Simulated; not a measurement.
# Time and memory for KLaGeSe4

```yaml
crystal:
  lattice:
    - [6.999672, 0.0, 0.0]
    - [0.0, 7.125784, 0.0]
    - [-2.787531, 0.0, 8.768728]
  atoms:
    - { symbol: K, position: [0.741961, 0.491658, 0.936626] }
    - { symbol: K, position: [0.258039, 0.991658, 0.063374] }
    - { symbol: La, position: [0.766896, 0.502935, 0.445866] }
    - { symbol: La, position: [0.233104, 0.002935, 0.554134] }
    - { symbol: Ge, position: [0.21741, 0.47093, 0.317169] }
    - { symbol: Ge, position: [0.78259, 0.97093, 0.682831] }
    - { symbol: Se, position: [0.581678, 0.917733, 0.425426] }
    - { symbol: Se, position: [0.418322, 0.417733, 0.574574] }
    - { symbol: Se, position: [0.012581, 0.744838, 0.283605] }
    - { symbol: Se, position: [0.987419, 0.244838, 0.716395] }
    - { symbol: Se, position: [0.028926, 0.727859, 0.730522] }
    - { symbol: Se, position: [0.971074, 0.227859, 0.269478] }
    - { symbol: Se, position: [0.417937, 0.467426, 0.153187] }
    - { symbol: Se, position: [0.582063, 0.967426, 0.846813] }
kpoints:
  mp_grid: { grid: [4, 4, 3] }
scf:
  occupations: { method: fermi_dirac, width: 0.02 }
hamiltonian:
  xc: r2scan
  pseudopotentials: { kind: paw }
output:
  forces: true
  stress: true
  populations: true
  efg:
    quadrupole_moments_barn: { K: 0.0603, La: 0.206, Ge: -0.196 }
    contact_densities: true
```

```sh
dft run input.yaml --threads 1 --pin off --max-ram 2560MiB --backend cpu --events-out ev --progress --plain --runs-dir out
```

It runs on 1 thread of Arm Neoverse V2 (aarch64; 8 cores open to the job, memory cap 2.5 GiB, no GPU), a shared host with a load of 0.5 a core.

Question: Estimate the wall time and the peak memory.

Answer: About 4.6 min of wall time (4.6 min of CPU time) and 1.9 GiB. The run holds 196 valence electrons in 118 bands, about 11081 plane waves a k-point and 21 irreducible k-points, and took 8 SCF iterations. Times on a shared host vary by tens of per cent.
